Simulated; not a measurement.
# LaAg: a sweep of one setting

```xyz
2
Lattice="3.8080 0.0000 0.0000 0.0000 3.8080 0.0000 0.0000 0.0000 3.8183" Properties=species:S:1:pos:R:3 pbc="T T T"
La    1.9040    1.9040    1.9091
Ag    0.0000    0.0000    0.0000
```

Atom numbers follow the list: La1, Ag2.

Structure from Materials Project entry mp-1948 (possibly hypothetical), not relaxed further.

No spin–orbit coupling, which matters for the heavy atoms here.

These are results of DFT, PBEsol, all-electron LAPW, scalar-relativistic, not measurements.

The runs use a Γ-centred 10×10×10 k mesh, Fermi–Dirac smearing of 0.05 eV, basis error target 1 meV/atom, no spin polarisation. One setting is then changed at a time.

```json
{"filling": "Fermi–Dirac 0.05 eV (base)", "energy at zero smearing less the base's (meV/atom)": "0.0", "P (GPa)": "-2.41", "cutoff chosen (eV)": "163"}
{"filling": "tetrahedron", "energy at zero smearing less the base's (meV/atom)": "-1.0", "P (GPa)": "–", "cutoff chosen (eV)": "163"}
{"filling": "Gaussian 0.2 eV", "energy at zero smearing less the base's (meV/atom)": "-0.1", "P (GPa)": "-2.44", "cutoff chosen (eV)": "163"}
{"filling": "Gaussian 0.05 eV", "energy at zero smearing less the base's (meV/atom)": "-0.1", "P (GPa)": "-2.34", "cutoff chosen (eV)": "163"}
{"filling": "Fermi–Dirac 0.01 eV", "energy at zero smearing less the base's (meV/atom)": "-0.1", "P (GPa)": "-2.33", "cutoff chosen (eV)": "163"}
{"filling": "Fermi–Dirac 0.28 eV", "energy at zero smearing less the base's (meV/atom)": "?", "P (GPa)": "?", "cutoff chosen (eV)": "163"}
```

(1) Give the missing entry: row "Fermi–Dirac 0.28 eV", column "P (GPa)".

(2) Fill in "energy at zero smearing less the base's (meV/atom)" for the row "Fermi–Dirac 0.28 eV".

## Answers

(1) -1.91.

(2) -4.1.

Time and hardware: 6 timed runs behind this (inputs of 2 atoms) took 16 to 39 s of wall time each (median 17 s), on one thread (processor not recorded). The program was a development build.
